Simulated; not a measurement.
A plane-wave DFT run (scalar-relativistic PAW potentials unless the input names others): input and command.

```yaml
crystal:
  lattice:
    - [0.0, 4.5391449497, 4.5391449497]
    - [4.5391449497, 0.0, 4.5391449497]
    - [4.5391449497, 4.5391449497, 0.0]
  atoms:
    - { symbol: K, position: [0.5, 0.5, 0.5] }
    - { symbol: Rb, position: [0.7722588832, 0.7722588832, 0.7722588832] }
    - { symbol: Rb, position: [0.2277411168, 0.2277411168, 0.2277411168] }
    - { symbol: As, position: [0.0, 0.0, 0.0] }
    - { symbol: F, position: [0.7879041228, 0.2255902944, 0.2255902944] }
    - { symbol: F, position: [0.2255902944, 0.2255902944, 0.7879041228] }
    - { symbol: F, position: [0.2120958772, 0.7744097056, 0.7744097056] }
    - { symbol: F, position: [0.2255902944, 0.7879041228, 0.2255902944] }
    - { symbol: F, position: [0.7744097056, 0.2120958772, 0.7744097056] }
    - { symbol: F, position: [0.7744097056, 0.7744097056, 0.2120958772] }
basis:
  ecutwfc: 420
kpoints:
  mp_grid: { grid: [4, 4, 4] }
hamiltonian:
  xc: pbe96
scf:
  occupations: { method: gaussian, width: 0.05 }
  max_iter: 75
output:
  forces: true
  eigenvalues: true
  stress: true
```

```bash
dft run input.yaml --threads 2 --pin off --max-ram 5120MiB --backend cpu --events-out ev --progress --plain --runs-dir out
```

Task: Will this input run?

Result: The program refuses it, because of an unknown functional (hamiltonian.xc: "pbesol" → "pbe96"). With the sound run's settings it is accepted.

Abridged log:
```
Error: YAML parse error: error: line 22 column 7: hamiltonian.xc: unknown variant `pbe96`, expected one of `lda`, `lda-pw`, `pw92`, `pbe`, `pbesol`, `rpbe`, `revpbe`, `blyp`, `pbe0`, `revpbe0`, `b3lyp`, `b3lyp5`, `hse06`, `wpbeh`, `hiss`, `lc_wpbe`, `cam_b3lyp`, `hf`, `r2scan`, `r2scanh`, `r2scan0`, `r2scan50`
  --> <input>:22:7
   |
20 |   mp_grid: { grid: [4, 4, 4] }
21 | hamiltonian:
22 |   xc: pbe96
   |       ^ hamiltonian.xc: unknown variant `pbe96`, expected one of `lda`, `lda-pw`, `pw92`, `pbe`, `pbesol`, `rpbe`, `revpbe`, `blyp`, `pbe0`, `revpbe0`, `b3lyp`, `b3lyp5`, `hse06`, `wpbeh`, `hiss`, `lc_wpbe`, `cam_b3lyp`, `hf`, `r2scan`, `r2scanh`, `r2scan0`, `r2scan50`
23 | scf:
24 |   occupations: { method: gaussian, width: 0.05 }
   |
```